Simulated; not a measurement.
Structures of CaSi2: which is lowest?

Plane-wave DFT with scalar-relativistic PAW potentials, cutoff 420 eV, Γ-centred meshes chosen by cell and gap, Gaussian smearing with energies taken to zero width. Every cell was relaxed (cell and atoms) in a run of its own, within the symmetry of its start. Functional: PBEsol.

Relaxed structures (starts from databases or built by putting these elements on another compound's sites):
A. P-3m1, 3 atoms in the computed cell, a = 3.874 Å, c = 4.797 Å; sites (symmetry × multiplicity) Ca -3m. × 1, Si 3m. × 2; start: database
B. R-3m, 3 atoms in the computed cell, a = 3.810 Å, c = 15.666 Å; sites (symmetry × multiplicity) Ca -3m × 3, Si 3m × 6; start: database
C. P6/mmm, 3 atoms in the computed cell, a = 4.052 Å, c = 4.184 Å; sites (symmetry × multiplicity) Ca 6/mmm × 1, Si -6m2 × 2; start: built

Task: Rank them by energy. Could pressure change the order?

Result:
| structure | group | E − E(lowest) (meV/atom) | V (Å³/atom) | gap on mesh (eV) |
| --- | --- | --- | --- | --- |
| B | R-3m | 0.0 | 21.88 | 0.00 |
| A | P-3m1 | 7.7 | 20.79 | 0.00 |
| C | P6/mmm | 50 | 19.83 | 0.00 |

B is lowest, 8 meV/atom under A. A is denser by 1.09 Å³/atom, so pressure favours it: ΔE/ΔV, with ΔE in eV and 1 eV/Å³ = 160.2 GPa, gives about 1.1 GPa for equal enthalpy if both cells were rigid, a rough figure since the two compress differently. Other structures may lie lower than all of these, and vibrations aren't counted.

Time and hardware: 3 timed runs behind this (PBEsol cell relaxation; inputs of 3 atoms) needed 8.6 to 55 s of wall time each, on one thread of Arm Neoverse V1 or Intel Xeon 6975P-C (Granite Rapids), where recorded. Launch command of the longest: `dft run input.yaml --threads 1 --pin off --max-ram 2560MiB --backend cpu --events-out ev --progress --plain --runs-dir out`. Some hosts were shared with other jobs. The program was a development build.
